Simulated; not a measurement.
## Several inputs for Mg3V2O8

Cell: a Materials Project structure (computed, not necessarily an observed phase), taken as it stands.

```cif
data_Mg3V2O8
_symmetry_space_group_name_H-M 'R-3m:H'
_symmetry_Int_Tables_number 166
_cell_length_a 5.9951
_cell_length_b 5.9951
_cell_length_c 13.7318
_cell_angle_alpha 90.000
_cell_angle_beta 90.000
_cell_angle_gamma 120.000
loop_
_atom_site_label
_atom_site_type_symbol
_atom_site_symmetry_multiplicity
_atom_site_Wyckoff_symbol
_atom_site_fract_x
_atom_site_fract_y
_atom_site_fract_z
Mg Mg 9 e 0.1667 0.3333 0.3333
V V 6 c 0.0000 0.0000 0.8760
O6 O 18 h 0.8215 0.1785 0.4155
O7 O 6 c 0.0000 0.0000 0.7444
```

One atom of each set is listed; the run and its k-mesh use a cell of 13 atoms with edges of 5.74, 5.74, 5.74 Å.

Reference run. Computed with an electronic-structure code: DFT, PBE, plane waves and PAW, scalar-relativistic, 420 eV cutoff, Γ-centred 5×5×5 k-points, Fermi–Dirac smearing 0.02 eV.

It gives V_zz (10²¹ V/m²) O7 3.87 (η 0.00), Mg 1.20 (η 0.89), among others. Each of these runs changes the input as listed (caps on SCF iterations aside):

A. scf.mixing.algorithm: not typed → broyden; scf.mixing.beta: not typed → 0.05; basis.ecutwfc: not typed → 350 eV
B. hamiltonian.hubbard: not typed → {sites: [{species: V, l: d, u_eff: 4.0}], double_counting: fll}

**Question.** How does each run end, and how far do the gradients move?

**Answer.** 

```csv
run,O7 V_zz (η),Mg V_zz (η),"largest change of a gradient tensor, all atoms",note
A,3.83 (0.00),1.20 (0.88),0.05,converged; cutoff below the recommended one
B,3.99 (0.00),1.20 (0.86),0.51,converged
```

Run B moves them most, on O6 (V_zz from 2.70 to 3.21).

In run A the shift comes from basis.ecutwfc: the other keys steer the path to self-consistency or leave the density as it is.

Cost: 3 timed runs behind this (inputs of 13 atoms) took 16 to 22 s of wall time each, on one thread of Arm Neoverse V2. Launch command: `dft run input.yaml --threads 1 --pin off --max-ram 2560MiB --backend cpu --events-out ev --progress --plain --runs-dir out`. The hosts were shared with other jobs. The program was a development build.
